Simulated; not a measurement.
# CuO (Cccm): further runs

One crystal, CuO, is run at these levels: PBEsol, PBEsol+U, r2SCAN+U, PBE; tasks: band structure, single point, equation of state.

Program: an electronic-structure code. These are calculated values, not measurements. Logs are shortened: lines on timing, memory, paths and dates and some standing lists are left out, and cuts for length are marked.

## 1. The crystal as given

It takes space group Cccm (No. 66, orthorhombic). The conventional cell has a = 3.982 Å, b = 4.307 Å, c = 5.156 Å, α = 90.00°, β = 90.00°, γ = 90.00°. Cu (site symmetry 2/m) is surrounded by 4 O at 1.95 Å. Around O (site symmetry 222) lie 4 Cu at 1.95 Å.

Measurements of this composition are mostly on another form, of space group No. 15.

## 2. Band structure, PBEsol

Input file input.yaml:

```yaml
crystal:
  lattice:
    - [1.990968, -2.15355, 0.0]
    - [1.990968, 2.15355, 0.0]
    - [0.0, 0.0, 5.155928]
  atoms:
    - { symbol: Cu, position: [0.5, 0.0, 0.0] }
    - { symbol: Cu, position: [0.0, 0.5, 0.5] }
    - { symbol: O, position: [0.5, 0.5, 0.25] }
    - { symbol: O, position: [0.5, 0.5, 0.75] }
hamiltonian:
  xc: pbesol
  pseudopotentials: { kind: paw }
kpoints:
  mp_grid: { grid: [9, 9, 5] }
  band_path:
    path:
      - [[0.0, 0.0, 0.0], [0.463677429, 0.463677429, 0.0], [0.0, 0.5, 0.0], [0.0, 0.5, 0.5], [0.463677429, 0.463677429, 0.5], [0.0, 0.0, 0.5], [0.0, 0.0, 0.0], [-0.5, 0.5, 0.0], [-0.463677429, 0.536322571, 0.0], [-0.463677429, 0.536322571, 0.5], [-0.5, 0.5, 0.5], [-0.5, 0.5, 0.0]]
      - [[0.0, 0.0, 0.5], [-0.5, 0.5, 0.5]]
    npoints: 14
scf:
  occupations: { method: fermi_dirac, width: 0.05 }
  n_extra_bands: 10
output:
  forces: true
  stress: true
  eigenvalues: true
  fatbands: false
```

Potentials or basis: built-in PAW.

On the command line:

```bash
$ dft run input.yaml --threads 2 --pin off --max-ram 5632MiB --backend cpu --events-out ev --progress --plain --runs-dir out
```

The log of the run:

```text
Warning: RAYON_NUM_THREADS=2 ignored (pool sized by the plan → 2); use --threads N
scf.n_extra_bands = 10 over 25 filled bands (N_el = 50.0): the run solves 35 bands
Engine: dft, aarch64-unknown-linux-gnu
Pseudopotentials: kind: paw
Pseudopotential: Cu, paw, valence charge 19, recommended cutoff 420 eV (normal), Cu.paw
Pseudopotential: O, paw, valence charge 6, recommended cutoff 420 eV (normal), O.paw
Functional definition: PBEsol
  exchange = pbesol_x
  correlation = pbesol_c
Crystal: 4 atoms, lattice volume = 44.214 Å³
Basis set: ecut = 420 eV, 841 PW (Γ), exchange–correlation on 40×40×72 points (8 copies of the dense FFT grid, shifted against one another)
Bands: 35, of which v1, the nominal top of the filled ones, is band 25 counted from 1 (24 counted from 0)
Symmetry: 8 space group operations
Space group: Cccm (ITA 66), of the structure as read, at distance tolerance 3.5e-5 Å
k-points: 75 of 405
Non-local potential: Cu, projectors of the file, l = 0: 3, l = 1: 2, l = 2: 3, l = 3: 1
Non-local potential: O, projectors of the file, l = 0: 2, l = 1: 2, l = 2: 1
PAW form: soft (Blöchl's): semilocal exchange-correlation on the pseudo side does not see the compensation charge
PAW frozen core: Cu, regenerated for the run's functional, and the local potential with it (the file was generated under x = pbe(κ = 0.804, μ = 0.2195149727645171), c = pbe(β = 0.06672455060314922))
PAW frozen core: O, regenerated for the run's functional, and the local potential with it (the file was generated under x = pbe(κ = 0.804, μ = 0.2195149727645171), c = pbe(β = 0.06672455060314922))
PAW one-centre angular grid: Cu, 590 points (default); XC on 64 Gauss nodes
PAW one-centre angular grid: O, 110 points (default); XC on 64 Gauss nodes
Initial density: superposition of atomic densities (neutral atoms: chi_scale 0, normalization atom), corrected by the library's trained network
Initial wavefunctions: pseudopotential atomic-orbital guess
Functional: x = pbesol(κ = 0.804, μ = 0.12345679012345678), c = pbesol(β = 0.046)
SCF iter   1: F=—  HF=-14296.558504 eV  |F-HF|=—  |Δ(HF+E_count)|=         —  Δρ=1.91e-2  dr2=1.11e-1  ethr=1.77e-3  ⟨swp⟩=5.3  Hψ=9932  notcnv=0  defer=18
preconditioner: auto → LDOS  [metal: Δε(μ)=0.027 eV  Ē_g=15.118 eV  σ=0.050 eV  W_gap=0.13  n_scr=16 (ndim 8)  ℏωp=32.6 eV  f_vac=0.043  D(μ)=2.21/eV (n_scr^D=18)  β→1.0]
SCF iter   2: F=—  HF=-14296.589743 eV  |F-HF|=—  |Δ(HF+E_count)|=   3.12e-2  Δρ=2.84e-2  dr2=1.88e-1  ethr=2.21e-4  ⟨swp⟩=2.4  Hψ=5689  notcnv=0  defer=220  recentre
SCF iter   3: F=—  HF=-14296.526215 eV  |F-HF|=—  |Δ(HF+E_count)|=   6.35e-2  Δρ=3.85e-3  dr2=5.53e-3  ethr=2.21e-4  ⟨swp⟩=2.2  Hψ=4664  notcnv=0  defer=220
SCF iter   4: F=—  HF=-14296.524962 eV  |F-HF|=—  |Δ(HF+E_count)|=   1.25e-3  Δρ=1.86e-3  dr2=1.03e-3  ethr=1.11e-5  ⟨swp⟩=2.3  Hψ=4153  notcnv=0  defer=219
SCF iter   5: F=—  HF=-14296.524807 eV  |F-HF|=—  |Δ(HF+E_count)|=   1.54e-4  Δρ=4.60e-4  dr2=6.14e-5  ethr=2.05e-6  ⟨swp⟩=1.5  Hψ=2794  notcnv=0  defer=219
SCF iter   6: F=—  HF=-14296.524673 eV  |F-HF|=—  |Δ(HF+E_count)|=   1.34e-4  Δρ=2.80e-5  dr2=2.28e-7  ethr=1.23e-7  ⟨swp⟩=2.0  Hψ=2966  notcnv=0  defer=219
SCF iter   7: F=-14296.524673 eV  HF=-14296.524673 eV  |F-HF|=1.19e-8  |Δ(HF+E_count)|=   1.03e-7  Δρ=6.16e-6  dr2=8.35e-9  ethr=2.00e-10  ⟨swp⟩=8.0  Hψ=12495  notcnv=0
SCF 1 converged in 7 iterations: F = -14296.524673 eV  dr2 = 8.35e-9
NSCF: frozen V_eff on 170 k-points
SCF converged after 7 iterations
Free energy (F): -14296.524673 eV
Harris-Foulkes:  -14296.524673 eV  (|F-HF|=1.19e-8)
Internal energy: -14296.505400 eV  (E = F + TS)
E sigma→0 (E₀):  -14296.515036 eV
Entropy (-TS):   -0.019274 eV (-4.818 meV/atom)
Fermi energy:    10.707988 eV
--- Per-component energies (eV) ---
  E_band       = -929.948914
  E_kinetic    = 939.780051
  E_local      = -10135.113924  (includes V_loc(G=0)·N_el)
  E_nonlocal   = 880.179112
  E_hartree    = 4379.902283
  E_xc         = -319.939543
  E_vxc        = -412.749181  (∫ρ·V_xc dr)
  E_paw        = -3552.898077  (= ΣΔE_a)
  E_vpaw       = -961.864114  (= ΣTr[D̂ρ^β])
  E_aug_tail   = 0.005533  (compensation charges beyond the density's cutoff)
  E_ewald      = -6488.903815
  E_core_change = 0.482980  (= ΣΔE_core)
  E_smearing   = -0.019274  (= −TS)
  E_closure    = -0.000000  (closes the sum)
  Σ components = -14296.524673   (vs F -14296.524673, Δ=0.00e0)
--- Forces (eV/Å), atoms counted from 1 ---
  atom   1  Cu    -0.00000000     0.00000000     0.00000000
  atom   2  Cu     0.00000000     0.00000000     0.00000000
  atom   3  O      0.00000000     0.00000000    -0.00000000
  atom   4  O      0.00000000     0.00000000     0.00000000
  max |Σ_I F_I| component: 1.26e-29 eV/Å
--- Stress (GPa, compression-positive) ---
       -4.428910      -0.000000       0.000000
       -0.000000      -6.072026      -0.000000
        0.000000      -0.000000      -7.620352
  P = ⅓ Tr σ = -6.0404 GPa (-60.404 kbar)
--- Band table (eV; the first three rows and the last of 75) ---
  k-point 0: bands = ["-101.6506", "-101.6503", "-59.3000", "-59.2997", "-59.2623", "-59.2565", "-58.9578", "-58.9574", "-9.0384", "-7.6999", "2.5196", "5.1969", "5.3601", "6.9963", "7.2591", "7.2701", "7.4518", "7.7471", "8.2025", "8.3286", "8.3834", "8.3926", "8.4578", "8.8505", "11.3161", "11.5007", "12.0606", "16.6790", "17.9460", "23.8730", "25.0584", "25.1700", "25.3967", "25.9746", "26.3778"]
  k-point 1: bands = ["-101.6507", "-101.6503", "-59.3000", "-59.2998", "-59.2617", "-59.2571", "-58.9578", "-58.9575", "-8.9313", "-7.8551", "2.9114", "5.2227", "5.3576", "6.8075", "7.0893", "7.0900", "7.1894", "7.4506", "8.3258", "8.3953", "8.4493", "8.6179", "8.6929", "8.7548", "11.1575", "11.3240", "12.5831", "15.7809", "19.1789", "23.9950", "24.7780", "25.2770", "25.3193", "26.0132", "26.0220"]
  k-point 2: bands = ["-101.6506", "-101.6504", "-59.2999", "-59.2998", "-59.2603", "-59.2585", "-58.9577", "-58.9576", "-8.6346", "-8.2275", "3.9675", "5.2838", "5.3376", "5.4092", "6.8846", "6.8894", "7.2838", "7.4117", "8.4047", "8.4130", "8.4286", "8.5552", "9.0871", "9.1384", "10.8676", "10.9514", "13.6002", "14.6683", "21.1578", "23.2174", "24.3838", "25.0954", "25.5966", "25.6453", "26.2365"]
  k-point 74: bands = ["-101.6494", "-101.6494", "-59.3114", "-59.3105", "-59.2575", "-59.2571", "-58.9665", "-58.9660", "-7.7515", "-7.5951", "4.4318", "4.8121", "4.8751", "5.2574", "5.3516", "5.5579", "7.7631", "8.0056", "8.3989", "8.4259", "8.7241", "8.7348", "9.2990", "9.3406", "9.8929", "10.6444", "14.1912", "15.3815", "20.5740", "20.8506", "22.2006", "22.6677", "25.0909", "25.3949", "26.8561"]
```

It took 5.4 s on 2 threads of Arm Neoverse V2, shared host; peak memory 0.37 GiB.

Results:

```
Free energy            : -14296.5247 eV
Pressure               : -6.0 GPa
Band gap on the k mesh : none (metal or under the smearing width)
```

Levels at the corners of the path, in eV from the Fermi level:
```csv
point,band 23,band 24,band 25,band 26,band 27,band 28
Γ,-2.25,-1.86,0.61,0.79,1.35,5.97
X,-1.56,-1.20,-1.18,1.14,2.23,6.93
S,-1.52,-1.47,0.24,0.48,3.58,5.86
R,-1.96,-1.77,-0.13,0.70,4.24,5.85
A,-1.38,-1.38,-0.47,-0.47,4.00,4.00
Z,-1.51,-1.51,0.13,0.13,3.43,3.43
Γ,-2.25,-1.86,0.61,0.79,1.35,5.97
Y,-1.58,-1.17,-1.11,1.15,2.07,7.14
X1,-1.56,-1.20,-1.18,1.14,2.23,6.93
A1,-1.38,-1.38,-0.47,-0.47,4.00,4.00
T,-1.36,-1.36,-0.49,-0.49,3.95,3.95
Y,-1.58,-1.17,-1.11,1.15,2.07,7.14
Z,-1.51,-1.51,0.13,0.13,3.43,3.43
T,-1.36,-1.36,-0.49,-0.49,3.95,3.95
```

Caveat: the pressure holds a Pulay correction of +0.7 GPa for the finite cutoff; the run has no spin polarisation; semilocal functionals often make such compounds metallic where correlation or magnetic order opens a gap, which also shifts bond lengths; the PAW data sets come from PBE, with cores solved anew for the run's functional, which leaves a small shift of forces and pressure.

## 3. Band structure, PBEsol+U

Edit input.yaml of step 2 so:

```diff
@@ -13,2 +13,3 @@
   pseudopotentials: { kind: paw }
+  hubbard: { sites: [{ species: Cu, l: d, u_eff: 5.3 }] }
 kpoints:
```

Potentials or basis: built-in PAW.

On the command line:

```bash
$ dft run input.yaml --threads 2 --pin off --max-ram 5632MiB --backend cpu --events-out ev --progress --plain --runs-dir out
```

Wall time 7.3 s (2 threads of Arm Neoverse V2, shared host); peak memory 0.45 GiB.

The run converged. Its results:

```yaml
Free_energy: -14294.1895 eV
Pressure: -3.2 GPa
Band_gap_on_the_k_mesh: none (metal or under the smearing width)
```

Stress tensor (GPa, compression positive):
```
-2.29  0.00  0.00
 0.00 -3.15  0.00
 0.00  0.00 -4.02
```

Levels at the corners of the path, in eV from the Fermi level:
```tsv
point	band 21	band 22	band 23	band 24	band 25	band 26	band 27	band 28	band 29	band 30
Γ	-3.03	-3.02	-2.74	-2.10	0.64	0.84	1.71	6.54	7.77	13.81
X	-3.69	-3.66	-1.97	-1.89	-1.84	1.25	2.85	7.60	9.77	11.05
S	-3.49	-2.58	-2.48	-1.82	0.33	0.57	4.23	6.38	6.87	11.41
R	-3.79	-2.85	-2.78	-2.48	-0.24	0.72	4.81	6.39	8.56	9.21
A	-2.53	-2.53	-2.24	-2.24	-0.53	-0.53	4.66	4.66	10.63	10.63
Z	-2.99	-2.99	-1.92	-1.92	0.20	0.20	3.86	3.86	12.11	12.11
Γ	-3.03	-3.02	-2.74	-2.10	0.64	0.84	1.71	6.54	7.77	13.81
Y	-3.74	-3.69	-1.95	-1.87	-1.80	1.26	2.71	7.82	9.75	10.91
X1	-3.69	-3.66	-1.97	-1.89	-1.84	1.25	2.85	7.60	9.77	11.05
A1	-2.53	-2.53	-2.24	-2.24	-0.53	-0.53	4.66	4.66	10.63	10.63
T	-2.51	-2.51	-2.21	-2.21	-0.54	-0.54	4.61	4.61	10.62	10.62
Y	-3.74	-3.69	-1.95	-1.87	-1.80	1.26	2.71	7.82	9.75	10.91
Z	-2.99	-2.99	-1.92	-1.92	0.20	0.20	3.86	3.86	12.11	12.11
T	-2.51	-2.51	-2.21	-2.21	-0.54	-0.54	4.61	4.61	10.62	10.62
```

Eigenvalues of the final occupation matrices:
```
  site  spin  trace               eigenvalues
site 1     1   4.76  0.80 0.97 0.99 0.99 1.00
site 2     1   4.76  0.80 0.97 0.99 0.99 1.00
```

Caveat: the pressure holds a Pulay correction of +0.7 GPa for the finite cutoff; the run has no spin polarisation; U without spin polarisation on a metal has little footing; the PAW data sets come from PBE, with cores solved anew for the run's functional, which leaves a small shift of forces and pressure.

[end of part 1 of 2]
